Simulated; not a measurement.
A relaxation computed with an electronic-structure code, from input to last step.

```yaml
crystal:
  lattice:
    - [2.8908274295, 2.8908274295, 0.0]
    - [-2.8908274295, 2.8908274295, 0.0]
    - [0.0, 0.0, 5.3833016055]
  atoms:
    - { symbol: P, position: [0.0, 0.0, 0.0] }
    - { symbol: P, position: [0.5, 0.5, 0.5] }
    - { symbol: Ir, position: [0.0, 0.5, 0.75] }
    - { symbol: Ir, position: [0.5, 0.0, 0.75] }
    - { symbol: Ir, position: [0.5, 0.0, 0.25] }
    - { symbol: Ir, position: [0.0, 0.5, 0.25] }
basis:
  ecutwfc: 420
kpoints:
  mp_grid: { grid: [10, 10, 6] }
hamiltonian:
  xc: pbesol
scf:
  occupations: { method: gaussian, width: 0.1 }
output:
  forces: true
  stress: true
  eigenvalues: true
relax:
  adjacent_minimum: "off"
  f_tol: 0.008
  max_steps: 40
  cell: { stress_tol: 0.015, fix: [a, b, gamma] }
```

```bash
dft run input.yaml --threads 1 --pin off --max-ram 2560MiB --backend cpu --events-out ev --progress --plain --runs-dir out
```

Level of theory: DFT PBEsol, scalar-relativistic, plane waves, PAW.

Of 5 frames 4 are shown, positions in Å and forces in eV/Å; the SCF threshold varies from step to step. Steps run on the plane waves of an earlier cell, with a Pulay correction in the pressure. The basis is chosen afresh for the last frame, the zero of the energies, and at times for earlier ones too; energy and pressure can step there, also at an unchanged geometry. Where two frames share a geometry here, they differ by under 2 meV/atom and 0.3 GPa. The mark taken_back stands on steps that the optimiser undid.

```xyz
6
Lattice="2.8908 2.8908 0.0000 -2.8908 2.8908 0.0000 0.0000 0.0000 5.3833" Properties=species:S:1:pos:R:3:forces:R:3 pbc="T T T" step=1 free_energy_over_end_meV_per_atom=2.68 pressure_GPa=-14.24
P     0.0000    0.0000    0.0000    0.0000    0.0000    0.0000
P     0.0000    2.8908    2.6917    0.0000    0.0000    0.0000
Ir   -1.4454    1.4454    4.0375    0.0000    0.0000    0.0000
Ir    1.4454    1.4454    4.0375    0.0000    0.0000    0.0000
Ir    1.4454    1.4454    1.3458    0.0000    0.0000    0.0000
Ir   -1.4454    1.4454    1.3458    0.0000    0.0000    0.0000
6
Lattice="2.8908 2.8908 0.0000 -2.8908 2.8908 0.0000 0.0000 0.0000 5.4929" Properties=species:S:1:pos:R:3:forces:R:3 pbc="T T T" step=2 free_energy_over_end_meV_per_atom=3.24 pressure_GPa=-19.35 taken_back
P     0.0000    0.0000    0.0000    0.0000    0.0000    0.0000
P     0.0000    2.8908    2.7464    0.0000    0.0000    0.0000
Ir   -1.4454    1.4454    4.1197    0.0000    0.0000    0.0000
Ir    1.4454    1.4454    4.1197    0.0000    0.0000    0.0000
Ir    1.4454    1.4454    1.3732    0.0000    0.0000    0.0000
Ir   -1.4454    1.4454    1.3732    0.0000    0.0000    0.0000
6
Lattice="2.8908 2.8908 0.0000 -2.8908 2.8908 0.0000 0.0000 0.0000 5.4375" Properties=species:S:1:pos:R:3:forces:R:3 pbc="T T T" step=3 free_energy_over_end_meV_per_atom=0.05 pressure_GPa=-16.88
P     0.0000    0.0000    0.0000    0.0000    0.0000    0.0000
P     0.0000    2.8908    2.7187    0.0000    0.0000    0.0000
Ir   -1.4454    1.4454    4.0781    0.0000    0.0000    0.0000
Ir    1.4454    1.4454    4.0781    0.0000    0.0000    0.0000
Ir    1.4454    1.4454    1.3594    0.0000    0.0000    0.0000
Ir   -1.4454    1.4454    1.3594    0.0000    0.0000    0.0000
6
Lattice="2.8908 2.8908 0.0000 -2.8908 2.8908 0.0000 0.0000 0.0000 5.4353" Properties=species:S:1:pos:R:3:forces:R:3 pbc="T T T" step=5 free_energy_over_end_meV_per_atom=0.00 pressure_GPa=-16.78
P     0.0000    0.0000    0.0000    0.0000    0.0000    0.0000
P     0.0000    2.8908    2.7176    0.0000    0.0000    0.0000
Ir   -1.4454    1.4454    4.0764    0.0000    0.0000    0.0000
Ir    1.4454    1.4454    4.0764    0.0000    0.0000    0.0000
Ir    1.4454    1.4454    1.3588    0.0000    0.0000    0.0000
Ir   -1.4454    1.4454    1.3588    0.0000    0.0000    0.0000
```

It took 3 min on 1 thread of Arm Neoverse N1, on a shared host, peak memory 0.53 GiB.

Spin–orbit coupling is left out, which can shift energies with elements as heavy as these.